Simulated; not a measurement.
**InPd: the effect of functional**

InPd:

```
In Pd
1.0
     3.33606    0.00000    0.00000
     0.00000    3.33606    0.00000
     0.00000    0.00000    3.33606
In Pd
1 1
Direct
  0.00000 0.00000 0.00000
  0.50000 0.50000 0.50000
```

The cell comes from a database or a generator and needn't be the stable form of this composition.

The cell isn't the ideal one: volume scaled by 1.06.

Alike in all runs:

```yaml
Program: an electronic-structure code
Task: single point
Potentials_or_basis: all-electron LAPW, scalar-relativistic
Cutoff: 239 eV (chosen from the basis error)
Basis_error_allowed: 0.001 eV/atom
k_mesh: 8 × 8 × 8
Occupations: fermi-dirac, width 0.05 eV
Spin: no spin polarisation
```

Question: One run gave: pressure -9.0 GPa. Which functional did it use?
A. PBEsol
B. r2SCAN
C. LDA

Answer: A.

```csv
functional,pressure (GPa)
LDA,-12.3
PBEsol,-9.0
r2SCAN,-7.0
```

Runs at the PBE level aren't shown here.

Wall times with 2 atoms in the input: LDA single point, 17 s; PBEsol single point, 18 s; r2SCAN single point, 24 s. They ran on one thread of Arm Neoverse N1. Each time covers all that its run computed. The hosts were shared with other jobs. The program was a development build.
